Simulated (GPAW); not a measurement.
The system is FeCu.

```
Cu Fe
1.0
     1.43827   -1.98793    0.00000
     1.43827    1.98793    0.00000
     0.00000    0.00000    4.13814
Cu Fe
1 1
Direct
  0.50000 0.50000 0.50000
  0.00000 0.00000 0.00000
```

The cell comes from a database or a generator and needn't be the stable form of this composition.

Base run:

```yaml
Program: GPAW 26.7.0
Functional: revPBE
Potentials_or_basis: the program's PAW data sets (release 1.2.1) made for this functional
Cutoff: 600 eV
Basis: pw
k_mesh: 8 × 8 × 5
Occupations: fermi-dirac, width 0.05 eV
Spin: collinear spin, ferromagnetic start
Starting_moments: "[0.6, 3.0] μB"
```

Its results: pressure 7.1 GPa; net moment 2.60 μB per cell; site moments Cu +0.08; Fe +2.54 μB.

**Question.** After a change of settings the same cell gave: pressure 8.6 GPa; net moment 2.60 μB per cell; site moments Cu +0.07; Fe +2.55 μB. Which change was it?
A. functional from revPBE to LDA
B. functional from revPBE to PBEsol; potentials or basis from the program's PAW data sets (release 1.2.1) made for this functional to PAW data sets generated in the run's folder for this functional
C. functional from revPBE to RPBE

**Answer.** C.

Caveats: with these Cu and Au data sets, volumes or pressures lay over 1.5 % or 2 GPa off other programs in two to four cells of ten.

Runs at the PBE level aren't shown here.

Timing: 5 timed runs behind this (inputs of 2 atoms) needed 1.7 to 1.8 min of wall time each (median 1.7 min), on one thread of Arm Neoverse V1. Among them: revPBE band structure, 1.7 min; RPBE band structure, 1.7 min; LDA band structure, 1.7 min; PBEsol band structure, 1.8 min. Each time covers all that its run computed. The hosts were shared, so the times are rough.
